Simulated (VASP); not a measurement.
MgSi:

```
Si Mg
1.0
     5.33040   -1.48281    0.00000
     5.33040    1.48281    0.00000
    -1.65271    0.00000    4.48063
Si Mg
2 2
Cartesian
  3.4431 0.0000 0.7096
  5.5650 0.0000 3.7710
  0.6088 0.0000 1.4071
  8.3993 0.0000 3.0735
```

The cell comes from a database or a generator and needn't be the stable form of this composition.

```yaml
Program: VASP 6.6.1
Task: single point
Functional: PBEsol
Potentials_or_basis: VASP PAW PBE potentials, release 64 (Si, Mg)
Cutoff: 520 eV
k_mesh: 9 × 9 × 6
Occupations: fermi-dirac, width 0.05 eV
Spin: no spin polarisation
```

On this cell: pressure -1.0 GPa; largest force 0.172 eV/Å; band gap on the k mesh none (metal or under the smearing width).

The same run follows on a disturbed copy (atoms moved at random, drawn with an rms of 0.05 Å):

```
CELL_PARAMETERS angstrom
5.33040 -1.48281 0.00000
5.33040 1.48281 0.00000
-1.65271 0.00000 4.48063
ATOMIC_POSITIONS crystal
Si 0.35288 0.34704 0.16108
Si 0.66578 0.64254 0.85464
Mg 0.09876 0.11284 0.32227
Mg 0.90743 0.89538 0.68859
```

Question: What does the disturbed cell give?

Answer: The energy (extrapolated to zero smearing) moves by +2.7 meV/atom; pressure -0.9 GPa; largest force 0.256 eV/Å; band gap on the k mesh none (metal or under the smearing width).

Forces on the atoms (eV/Å):
```
Si  -0.134 -0.001 -0.162
Si   0.240  0.068  0.056
Mg   0.109 -0.073  0.053
Mg  -0.215  0.005  0.054
```

Stress tensor (GPa, compression positive):
```
-2.86 -0.05 -0.39
-0.05  2.17  0.10
-0.39  0.10 -1.98
```

Caveats: the PAW data sets were made with another functional, which shifts forces and pressure a little.

Of two timed runs behind this (PBEsol single point; inputs of 4 atoms), the shorter needed 80 s of wall time and the longer 2.1 min, on one MPI rank of Intel Xeon 6975P-C (Granite Rapids). Launch command: `mpirun -np 1 vasp_std > vasp.out`. The hosts were shared, so the times are rough.
